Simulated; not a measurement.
PtS₂: what changed settings do

The reference input for the program (plane-wave DFT with PAW):

```yaml
crystal:
  lattice:
    - [3.5431994758, 0.0, 0.0]
    - [-1.7715997379, 3.0685007567, 0.0]
    - [0.0, 0.0, 5.0388]
  atoms:
    - { symbol: Pt, position: [0.0, 0.0, 0.0] }
    - { symbol: S, position: [0.3333333333, 0.6666666667, 0.25] }
    - { symbol: S, position: [0.6666666667, 0.3333333333, 0.75] }
basis:
  ecutwfc: 420
kpoints:
  mp_grid: { grid: [6, 6, 4] }
hamiltonian:
  xc: pbe
scf:
  occupations: { method: gaussian, width: 0.1 }
output:
  forces: true
  stress: true
  eigenvalues: true
```

Command:

```bash
dft run input.yaml --threads 1 --pin off --max-ram 1331MiB --backend cpu --events-out ev --progress --plain --runs-dir out
```

The run converges in 7 SCF iterations on 24 irreducible k-points: pressure 2.40 GPa, largest force 0.334 eV/Å, gap on the sampled k-points 0.56 eV.

The inputs are trials, many of them unsound on purpose. Their numbers show the effect of the settings and aren't properties of the material. Each trial's input is given as a difference from the reference's; energies are extrapolated to zero smearing where there is one, and pressure is positive in compression. Charged cells sit in a uniform background, and their pressures hang on that convention.

Question: Trial 1:

```diff
 crystal:
+  symmetry: { time_reversal: false }
-basis:
-  ecutwfc: 420
+basis: {}
```

How does this run end?

Answer: The program refuses the input:

```text
Error: inconsistent input (crystal.symmetry.time_reversal, crystal.symmetry.detect): time_reversal: false is refused where crystal.symmetry.detect is not typed false — with detection left on, false cannot take time reversal from the run: detection, or the section that takes its place, decides whether it is kept …
```

Next try, with these keys changed back:

```diff
 crystal:
-  symmetry: { time_reversal: false }
```

The run converges in 7 SCF iterations on 24 irreducible k-points: the reference's energy to 0.01 meV per atom, pressure 2.40 GPa, largest force 0.334 eV/Å, gap on the sampled k-points 0.56 eV.

Question: Trial 2 (atoms thrown far):

```diff
 crystal:
   atoms:
-    - { symbol: Pt, position: [0.0, 0.0, 0.0] }
-    - { symbol: S, position: [0.3333333333, 0.6666666667, 0.25] }
-    - { symbol: S, position: [0.6666666667, 0.3333333333, 0.75] }
+    - { symbol: Pt, position: [0.3193827833, -0.2857845317, -0.3572130146] }
+    - { symbol: S, position: [0.9019618016, 0.9741484459, 0.3417282207] }
+    - { symbol: S, position: [0.8765832332, 0.6404266465, 0.8256721724] }
 basis:
-  ecutwfc: 420
+  ecutwfc: "22 Ha"
 kpoints:
-  mp_grid: { grid: [6, 6, 4] }
+  mp_grid: { grid: [3, 3, 2] }
 scf:
-  occupations: { method: gaussian, width: 0.1 }
+  occupations: { method: cold, width: 0.016 }
+  max_iter: 65
```

What happens?

Answer: The run converges in 8 SCF iterations on 10 irreducible k-points: energy 2.14 eV per atom above the reference, pressure 53.67 GPa, largest force 25.151 eV/Å, gap on the sampled k-points 0.12 eV.

Question: Trial 3:

```diff
+total_charge: 0.25
 kpoints:
-  mp_grid: { grid: [6, 6, 4] }
+  mp_grid: { kspacing: 0.79 }
 scf:
-  occupations: { method: gaussian, width: 0.1 }
+  occupations: { method: cold, width: "0.02 Ry" }
+  max_iter: 20
```

What happens?

Answer: The run converges in 9 SCF iterations on 6 irreducible k-points: pressure 0.78 GPa (with the neutralising background of the charged cell), largest force 0.430 eV/Å, no gap.

Question: Trial 4:

```diff
 crystal:
   atoms:
-    - { symbol: Pt, position: [0.0, 0.0, 0.0] }
+    - { symbol: Pt, position: [0.0, 0.0, 0.0], spin: -0.1 }
 basis:
-  ecutwfc: 420
+  ecutwfc: "30 Ry"
 kpoints:
-  mp_grid: { grid: [6, 6, 4] }
+  mp_grid: { grid: [1, 3, 3], shift: [0.25, 0.25, 0.25] }
 scf:
+  lower_state_search: "off"
+  n_extra_bands: -2
+  mixing: { ndim: 4, preconditioner: kerker }
+  initial_density: { chi_scale: 0, normalization: atom }
+  max_iter: 71
 output:
+  populations: true
+magnetization:
+  spin_polarized: true
```

How does this run end?

Answer: The program refuses the input:

```text
Error: YAML parse error: error: line 19 column 18: invalid u64
```

Next try, with these keys changed back:

```diff
 scf:
-  n_extra_bands: -2
```

The run converges in 14 SCF iterations on 9 irreducible k-points: energy 53.6 meV per atom above the reference, pressure 3.07 GPa, largest force 0.495 eV/Å, gap on the sampled k-points 1.08 eV, cell moment 0.00 μB. It warns that the cutoff lies under the recommended one, 420 eV for these potentials; that the starting moments were lost; that the mesh lowers the symmetry.

Question: Trial 5 (left-handed cell):

```diff
 crystal:
   lattice:
-    - [3.5431994758, 0.0, 0.0]
-    - [-1.7715997379, 3.0685007567, 0.0]
-    - [0.0, 0.0, 5.0388]
+    - [-1.7715997379, 3.0685007567, 0.0]
+    - [3.5431994758, 0.0, 0.0]
+    - [0.0, 0.0, 5.0388]
   atoms:
-    - { symbol: S, position: [0.3333333333, 0.6666666667, 0.25] }
-    - { symbol: S, position: [0.6666666667, 0.3333333333, 0.75] }
+    - { symbol: S, position: [0.6666666667, 0.3333333333, 0.25] }
+    - { symbol: S, position: [0.3333333333, 0.6666666667, 0.75] }
 hamiltonian:
-  xc: pbe
+  xc: revpbe
 scf:
+  max_iter: 66
```

What does the program give?

Answer: The run converges in 7 SCF iterations on 24 irreducible k-points: pressure 4.37 GPa, largest force 0.304 eV/Å, gap on the sampled k-points 0.59 eV. Forces of revPBE on these PAW sets can be off by 10 %.

Question: Trial 6 (origin moved):

```diff
 crystal:
   atoms:
-    - { symbol: Pt, position: [0.0, 0.0, 0.0] }
-    - { symbol: S, position: [0.3333333333, 0.6666666667, 0.25] }
-    - { symbol: S, position: [0.6666666667, 0.3333333333, 0.75] }
+    - { symbol: Pt, position: [0.79, 0.867, 0.235] }
+    - { symbol: S, position: [1.1233333333, 1.5336666667, 0.485] }
+    - { symbol: S, position: [1.4566666667, 1.2003333333, 0.985] }
 basis:
-  ecutwfc: 420
+  ecutwfc: "41 Ry"
 kpoints:
-  mp_grid: { grid: [6, 6, 4] }
+  mp_grid: { kspacing: 0.81 }
 scf:
+  mixing: { algorithm: anderson, ndim: 6, preconditioner: ldos }
+  initial_density: { chi_scale: 0, normalization: atom }
+  max_iter: 53
```

How does this run end?

Answer: The run converges in 9 SCF iterations on 6 irreducible k-points: energy 25.1 meV per atom below the reference, pressure 2.06 GPa, largest force 0.516 eV/Å, gap on the sampled k-points 0.56 eV.

Question: Trial 7:

```diff
 kpoints:
-  mp_grid: { grid: [6, 6, 4] }
+  mp_grid: { grid: [3, 3, 2], shift: [0, 0, 0.5] }
 hamiltonian:
-  xc: pbe
+  xc: pbesol
 output:
+  dos: { projected: true }
```

How does this run end?

Answer: The run converges in 7 SCF iterations on 4 irreducible k-points: pressure -2.84 GPa, largest force 0.721 eV/Å, gap on the sampled k-points 1.27 eV.

Question: Trial 8:

```diff
+total_charge: 0.5
 basis:
-  ecutwfc: 420
+  ecutwfc: 270
 kpoints:
-  mp_grid: { grid: [6, 6, 4] }
+  mp_grid: { kspacing: 1.1 }
 hamiltonian:
-  xc: pbe
+  xc: pw92
 scf:
+  mixing: { algorithm: msr1, ndim: 4, preconditioner: ldos }
+  initial_density: { chi_scale: 0, normalization: atom }
+  max_iter: 100
```

What does the program give?

Answer: The run converges in 9 SCF iterations on 4 irreducible k-points: pressure -9.55 GPa (with the neutralising background of the charged cell), largest force 1.897 eV/Å, no gap. It warns that the cutoff lies under the recommended one, 420 eV for these potentials.

Run times: 9 of the runs behind this (inputs of 3 atoms) took 1.4 to 15 s of wall time each (median 4.5 s), on one thread (processor not recorded). Among them: PBEsol single point, 1.4 s; revPBE single point, 2.9 s; PBE single point (6 runs), 3 to 15 s each. This isn't a like-for-like benchmark. The program was a development build.
